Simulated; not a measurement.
AlPd: stationary points along a deformation path

Computed with an electronic-structure code, DFT PBE, scalar-relativistic, plane waves, PAW. The runs took a 420 eV cutoff, a Γ-centred 18×18×18 mesh and Gaussian smearing (0.15 eV). No spin polarisation. Energies are free energies at this smearing, counted from the undisturbed cell; pressure is positive in compression.

The undisturbed cell (as given, not relaxed at this level; it stands at 4.1 GPa, and it needn't be the usual structure):

```
CELL_PARAMETERS angstrom
3.05053 0.00000 0.00000
0.00000 3.05053 0.00000
0.00000 0.00000 3.05053
ATOMIC_POSITIONS crystal
Al 0.00000 0.00000 0.00000
Pd 0.50000 0.50000 0.50000
```

At fixed volume and fractional coordinates, lengths along (0.577, 0.577, 0.577) are scaled against those across it; ρ is that ratio over its starting value. V = 14.194 Å³/atom. Δσ is the stress along the axis less the mean stress across it (compression positive).

```
    ρ  ΔE (meV/atom)  Δσ (GPa) space group
0.500         6703.9    472.96         R-3m
0.600         2918.5    253.07         R-3m
0.710         1048.5    129.11         R-3m
0.850          179.7     42.35         R-3m
1.000            0.0      0.00        Pm-3m
1.410          335.7    -24.61         R-3m
2.000          638.2      0.00        Fm-3m
```

Question: How does the stress give the slope of the energy, and where is the energy stationary?

Answer: Along the path d ln(length) is 2/3 d ln ρ on the axis and −1/3 d ln ρ across it, so dE/d ln ρ = −(2/3) V Δσ: the energy falls with ρ where Δσ is positive. Δσ vanishes or changes sign at ρ = 1.000 (Pm-3m), a minimum at 0.0 meV/atom; at ρ = 2.000 (Fm-3m, an end of the scan), at 638.2 meV/atom. Pairs of stationary points between two samples would go unseen, and could change a minimum read from distant neighbours into a maximum. At ρ = 1.000, 2.000 the cell is cubic, where symmetry alone makes the stress isotropic and the slope zero.

In a metal these slopes depend on the k mesh and the smearing.

Cost: 7 of the runs behind this (PBE single point; inputs of 2 atoms) took 1.8 to 6 s of wall time each (median 5.1 s), on one thread (processor not recorded). The program was a development build.
